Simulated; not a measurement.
# AgAu under changes of volume

One of the cells (17.522 Å³/atom); the others are scaled copies at fixed shape and fractional positions:

```
Au Ag
1.0
     2.93517    0.00000    0.00000
    -1.46758    2.54193    0.00000
     0.00000    0.00000    4.69691
Au Ag
1 1
Direct
  0.66667 0.33333 0.00000
  0.00000 0.00000 0.50000
```

The cell comes from a database or a generator and needn't be the stable form of this composition.

```yaml
Program: an electronic-structure code
Functional: PBE0
Potentials_or_basis: built-in PAW
Cutoff: "420 eV (not typed: the program's choice for these potentials)"
k_mesh: 6 × 6 × 4
Occupations: fermi-dirac, width 0.05 eV
Spin: no spin polarisation
```

| volume (Å³/atom) | energy over the lowest point (meV/atom) | pressure (GPa) |
| --- | --- | --- |
| 16.470 | 41.04 | 11.2 |
| 16.821 | 20.49 | 7.7 |
| 17.171 | ? | ? |
| 17.522 | 0.02 | 1.9 |
| 18.223 | 0.00 | -2.2 |
| 18.573 | 6.85 | -4.0 |

Problem. What does the run at 17.171 Å³/atom give?

Solution. Energy over the lowest point 7.10 meV/atom; pressure 4.6 GPa.

Worked out: A Birch-Murnaghan fit of order 3 (a polynomial in V^(-2/3)) to the other rows has its minimum at 17.85 Å³/atom with B0 = V·E''(V) = 109 GPa and B' = 5.7 at fixed shape and positions, which overstates the stiffness. It gives 7.24 meV/atom at 17.171 Å³/atom, against the run's 7.10, and -dE/dV = 4.7 GPa, against 4.6.

Energies are extrapolated to zero smearing.

Caveats: all runs use coarse meshes; the PAW data sets come from PBE, with cores solved anew for the run's functional, which leaves a small shift of forces and pressure; the thresholds are loose for stress.

Timing: 6 timed runs behind this (PBE0 single point; inputs of 2 atoms) took 43 to 48 s of wall time each (median 45 s), on 2 threads of Intel Xeon at 2.5 GHz (Skylake/Cascade Lake). Launch command: `dft run input.yaml --threads 2 --pin off --max-ram 5632MiB --backend cpu --events-out ev --progress --plain --runs-dir out`. The hosts were shared with other jobs. The program was a development build.
